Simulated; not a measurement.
GdB2:

```xyz
3
Lattice="3.3020 0.0000 0.0000 -1.6510 2.8596 0.0000 0.0000 0.0000 3.9460" Properties=species:S:1:pos:R:3 pbc="T T T"
Gd    0.0000    0.0000    0.0000
B     0.0000    1.9064    1.9730
B     1.6510    0.9532    1.9730
```

The cell comes from a database or a generator and needn't be the stable form of this composition.

A run of the program on this cell left the log below. Logs are shortened: lines on timing, memory, paths and dates and some standing lists are left out, and cuts for length are marked.

```text
Warning: RAYON_NUM_THREADS=2 ignored (pool sized by the plan → 2); use --threads N
band count auto-derived: 19 (N_el = 24.0; filled up to band 12; 16 by the electrons, moments and atoms)
Engine: dft, aarch64-unknown-linux-gnu
Pseudopotentials: kind: paw
Pseudopotential: Gd, paw, valence charge 18, recommended cutoff 420 eV (normal), Gd.paw
Pseudopotential: B, paw, valence charge 3, recommended cutoff 420 eV (normal), B.paw
Functional definition: PBE
  parameter kappa = 0.804
  parameter beta = 0.06672455060314922
  exchange = pbe_x(kappa = kappa, mu = beta*pi^2/3)
  correlation = pbe_c(beta = beta)
Crystal: 3 atoms, lattice volume = 37.261 Å³
Basis set: ecut = 420 eV, 733 PW (Γ), exchange–correlation on 48×48×54 points (8 copies of the dense FFT grid, shifted against one another)
Bands: 19, of which v1, the nominal top of the filled ones, is band 12 counted from 1 (11 counted from 0)
Symmetry: 24 space group operations
Space group: P6/mmm (ITA 191), of the structure as read, at distance tolerance 3.3e-5 Å
k-points: 48 of 567
Non-local potential: Gd, projectors of the file, l = 0: 3, l = 1: 2, l = 2: 2, l = 3: 3
Non-local potential: B, projectors of the file, l = 0: 2, l = 1: 2, l = 2: 1
PAW form: soft (Blöchl's): semilocal exchange-correlation on the pseudo side does not see the compensation charge
PAW one-centre angular grid: Gd, 590 points (default); XC on 64 Gauss nodes
PAW one-centre angular grid: B, 110 points (default); XC on 64 Gauss nodes
Initial density: superposition of atomic densities (neutral atoms: chi_scale 0, normalization atom), corrected by the library's trained network
Initial wavefunctions: pseudopotential atomic-orbital guess
Functional: x = pbe(κ = 0.804, μ = 0.2195149727645171), c = pbe(β = 0.06672455060314922)
SCF iter   1: F=—  HF=-9638.190613 eV  |F-HF|=—  |Δ(HF+E_count)|=         —  Δρ=8.29e-3  dr2=4.19e-3  ethr=1.77e-3  ⟨swp⟩=5.9  Hψ=4460  notcnv=0
preconditioner: auto → none  [metal: Δε(μ)=0.007 eV  Ē_g=9.419 eV  σ=0.050 eV  W_gap=0.03  n_scr=8 (ndim 8)  ℏωp=28.5 eV  f_vac=0.000  D(μ)=30.12/eV (n_scr^D=1130)  sad-step TF]
SCF iter   2: F=—  HF=-9638.199701 eV  |F-HF|=—  |Δ(HF+E_count)|=   9.09e-3  Δρ=1.50e-2  dr2=2.29e-2  ethr=1.75e-5  ⟨swp⟩=2.2  Hψ=1785  notcnv=0
SCF iter   3: F=—  HF=-9638.344448 eV  |F-HF|=—  |Δ(HF+E_count)|=   1.45e-1  Δρ=9.70e-2  dr2=1.03e0  ethr=1.75e-5  ⟨swp⟩=2.0  Hψ=1809  notcnv=0  recentre
SCF iter   4: F=—  HF=-9638.197177 eV  |F-HF|=—  |Δ(HF+E_count)|=   1.47e-1  Δρ=7.14e-3  dr2=3.81e-3  ethr=1.75e-5  ⟨swp⟩=2.0  Hψ=1870  notcnv=0
SCF iter   5: F=—  HF=-9638.199403 eV  |F-HF|=—  |Δ(HF+E_count)|=   2.23e-3  Δρ=6.00e-3  dr2=2.62e-3  ethr=1.59e-5  ⟨swp⟩=1.0  Hψ=1008  notcnv=0
SCF iter   6: F=—  HF=-9638.201408 eV  |F-HF|=—  |Δ(HF+E_count)|=   2.01e-3  Δρ=6.15e-3  dr2=4.76e-3  ethr=1.09e-5  ⟨swp⟩=2.5  Hψ=1335  notcnv=0
SCF iter   7: F=—  HF=-9638.205346 eV  |F-HF|=—  |Δ(HF+E_count)|=   3.94e-3  Δρ=5.66e-3  dr2=3.68e-3  ethr=1.09e-5  ⟨swp⟩=2.4  Hψ=1348  notcnv=0
SCF iter   8: F=—  HF=-9638.212508 eV  |F-HF|=—  |Δ(HF+E_count)|=   7.16e-3  Δρ=2.87e-3  dr2=2.10e-3  ethr=1.09e-5  ⟨swp⟩=1.4  Hψ=1007  notcnv=0
SCF iter   9: F=—  HF=-9638.212619 eV  |F-HF|=—  |Δ(HF+E_count)|=   1.10e-4  Δρ=1.57e-3  dr2=2.13e-4  ethr=8.75e-6  ⟨swp⟩=1.3  Hψ=992  notcnv=0
SCF iter  10: F=—  HF=-9638.213075 eV  |F-HF|=—  |Δ(HF+E_count)|=   4.56e-4  Δρ=1.47e-3  dr2=2.47e-4  ethr=8.86e-7  ⟨swp⟩=1.1  Hψ=963  notcnv=0
SCF iter  11: F=—  HF=-9638.213068 eV  |F-HF|=—  |Δ(HF+E_count)|=   7.04e-6  Δρ=5.15e-4  dr2=2.90e-5  ethr=8.86e-7  ⟨swp⟩=1.0  Hψ=920  notcnv=0
SCF iter  12: F=—  HF=-9638.213073 eV  |F-HF|=—  |Δ(HF+E_count)|=   4.92e-6  Δρ=5.26e-5  dr2=2.83e-7  ethr=1.21e-7  ⟨swp⟩=1.0  Hψ=920  notcnv=0
SCF iter  13: F=-9638.213073 eV  HF=-9638.213073 eV  |F-HF|=2.94e-9  |Δ(HF+E_count)|=  1.51e-10  Δρ=4.12e-6  dr2=1.41e-9  ethr=4.17e-10  ⟨swp⟩=3.8  Hψ=3680  notcnv=0
SCF 1 converged in 13 iterations: F = -9638.213073 eV  dr2 = 1.41e-9
  greatest PAW one-centre occupation: 0.992 electrons in one spin orbital (limit 2), on the Gd atom at site 0 (counted from 0), in its partial waves of l = 0
SCF converged after 13 iterations
Free energy (F): -9638.213073 eV
Harris-Foulkes:  -9638.213073 eV  (|F-HF|=2.94e-9)
Internal energy: -9638.017008 eV  (E = F + TS)
E sigma→0 (E₀):  -9638.115040 eV
Entropy (-TS):   -0.196065 eV (-65.355 meV/atom)
Fermi energy:    13.926926 eV
--- Per-component energies (eV) ---
  E_band       = 99.472579
  E_kinetic    = 501.975394
  E_local      = -1942.171240  (includes V_loc(G=0)·N_el)
  E_nonlocal   = 317.252721
  E_hartree    = 830.314957
  E_xc         = -298.096477
  E_vxc        = -330.145586  (∫ρ·V_xc dr)
  E_paw        = -6604.788172  (= ΣΔE_a)
  E_vpaw       = -108.068882  (= ΣTr[D̂ρ^β])
  E_aug_tail   = -0.000006  (compensation charges beyond the density's cutoff)
  E_ewald      = -2442.504184
  E_smearing   = -0.196065  (= −TS)
  E_closure    = 0.000000  (closes the sum)
  Σ components = -9638.213073   (vs F -9638.213073, Δ=0.00e0)
--- Forces (eV/Å), atoms counted from 1 ---
  atom   1  Gd    -0.00000000     0.00000000     0.00000000
  atom   2  B     -0.00000000    -0.00000000     0.00000000
  atom   3  B      0.00000000     0.00000000     0.00000000
  max |Σ_I F_I| component: 1.85e-17 eV/Å
--- Stress (GPa, compression-positive) ---
      -12.202542      -0.000000       0.000000
        0.000000     -12.202542       0.000000
        0.000000       0.000000      -2.576191
  P = ⅓ Tr σ = -8.9938 GPa (-89.938 kbar)
--- Band table (eV; the first three rows and the last of 48) ---
  k-point 0: bands = ["-27.6537", "-5.6938", "-4.9508", "-4.9508", "3.4070", "12.6489", "13.4023", "13.4023", "13.5911", "13.5977", "13.8025", "13.8025", "13.8596", "13.8596", "14.0903", "14.5078", "19.7535", "19.7535", "19.7964"]
  k-point 1: bands = ["-27.6517", "-5.7817", "-4.9466", "-4.9466", "3.7038", "11.7764", "13.3393", "13.3393", "13.5924", "13.7863", "13.8199", "13.8199", "14.0588", "14.0588", "14.0903", "15.1031", "19.0061", "19.0061", "19.3340"]
  k-point 2: bands = ["-27.6470", "-5.9688", "-4.9371", "-4.9371", "4.4509", "10.4619", "13.2652", "13.2652", "13.5953", "13.8358", "13.8644", "13.8644", "14.0904", "14.5067", "14.5067", "16.1984", "17.8422", "17.8422", "18.4140"]
  k-point 47: bands = ["-27.4759", "-5.9311", "-5.9311", "-5.6110", "7.1098", "7.1098", "10.8445", "13.6593", "13.6593", "13.7459", "13.8300", "13.8300", "14.0104", "14.0104", "14.0528", "14.0802", "20.6235", "21.4211", "21.4211"]
```

Task: Write the input and the command behind it.

Result: Single point with PBE, no spin polarisation. The files as run (others can give the same):

input.yaml
```yaml
crystal:
  lattice:
    - [3.3020300589, 0.0, 0.0]
    - [-1.6510150294, 2.859641915, 0.0]
    - [0.0, 0.0, 3.946017]
  atoms:
    - { symbol: Gd, position: [0.0, 0.0, 0.0] }
    - { symbol: B, position: [0.3333333333, 0.6666666667, 0.5] }
    - { symbol: B, position: [0.6666666667, 0.3333333333, 0.5] }
hamiltonian:
  xc: pbe
  pseudopotentials: { kind: paw }
kpoints:
  mp_grid: { grid: [9, 9, 7] }
scf:
  occupations: { method: fermi_dirac, width: 0.05 }
output:
  forces: true
  stress: true
  eigenvalues: true
```

Potentials or basis: built-in PAW.
Run with:
```bash
$ dft run input.yaml --threads 2 --pin off --max-ram 5632MiB --backend cpu --events-out ev --progress --plain --runs-dir out
```

Caveat: without U or exact exchange the f levels are misplaced, which can close gaps and shift moments and volumes.

Cost: the PBE single point behind this (3 atoms in its input) needed 1.2 s of wall time on 2 threads of Arm Neoverse V2, with a peak memory of 0.32 GiB. The host was shared, so the time is rough. The program was a development build.
